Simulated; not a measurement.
# GaNi: response to a shear that moves c along a

An exercise on one series of results from a longer session: the logs are not shown, and one member is left open.

Computed with an electronic-structure code (DFT PBE, scalar-relativistic, plane waves, PAW, unless a step's input says otherwise).

2 further runs of the same task are left out: 2 set aside as unsound or not needed.

**Starting point**

Symmetry: Pm-3m, No. 221, cubic system. The conventional cell has a = 2.918 Å, b = 2.918 Å, c = 2.918 Å, α = 90.00°, β = 90.00°, γ = 90.00°. Around Ga (site symmetry m-3m) lie 8 Ni at 2.53 Å. Ni (site symmetry m-3m) is surrounded by 8 Ga at 2.53 Å.

As a file:

```
CELL_PARAMETERS angstrom
2.91810 0.00000 0.00000
0.00000 2.91810 0.00000
0.00000 0.00000 2.91810
ATOMIC_POSITIONS crystal
Ga 0.00000 0.00000 0.00000
Ni 0.50000 0.50000 0.50000
```

It goes back to an entry of the Materials Project, which need not be the stable form.

This cell was relaxed beforehand with the same method: volume 12.42 Å³/atom, gap on the mesh none (metal).

The unstrained cell was computed beforehand with the same settings: E(σ→0) = -9623.4471 eV for 2 atoms, gap none (metal).

Set-up of the first run:

input.yaml reads:

```yaml
crystal:
  lattice:
    - [2.9180980966, 0.0, 0.0]
    - [0.0, 2.9180980966, 0.0]
    - [0.0583619619, 0.0, 2.9180980966]
  atoms:
    - { symbol: Ga, position: [0.0, 0.0, 0.0] }
    - { symbol: Ni, position: [0.5, 0.5, 0.5] }
basis:
  ecutwfc: 420
kpoints:
  mp_grid: { grid: [14, 14, 14] }
hamiltonian:
  xc: pbe
scf:
  occupations: { method: gaussian, width: 0.1 }
output:
  forces: true
  stress: true
  eigenvalues: true
```

Steps of the session up to this table: The cell strained by +2.0 %; The cell strained by +4.0 %; At +6.0 %; The cell strained by +8.0 %; Strain +12.0 %.

One of the session's tables, all rows but one given; the rest of the session is left out.

Lengths are those of the vectors of the cell that was run; stresses in GPa:

```
strain (%)  ΔE (meV/atom)  c (Å)
      +0.0            0.0  2.918
      +2.0            1.1  2.919
      +4.0            4.5  2.920
      +6.0              ?      ?
      +8.0           19.1  2.927
     +12.0           43.0  2.939
```

**Question.** Estimate the row for strain (%) = +6.0.

Worked estimate for «ΔE (meV/atom)». A straight line through the neighbours (4.0, 4.5) and (8.0, 19.1) gives 4.5 + (19.1 − 4.5) × (6.0 − 4.0) / (8.0 − 4.0) = 11.8; a parabola fitted to 4 rows on both sides gives 10.6.

The run gave: ΔE (meV/atom): 10.5; c (Å): 2.923. In «ΔE (meV/atom)» the line misses by +1.3 and the parabola by +0.1.

ΔE is over the unstrained cell. Stress in GPa, positive in compression, on the Cartesian axes of the input. 

Caveats from the session: Spin polarisation is off in the runs that give these values; a magnetic solution could lie lower.

Wall-clock times with 2 atoms in the input: PBE single point (6 runs), 2.1 to 8.8 s each; PBE cell relaxation, 14 s. They ran on one thread (processor not recorded). Each time covers all that its run computed. The program was a development build.
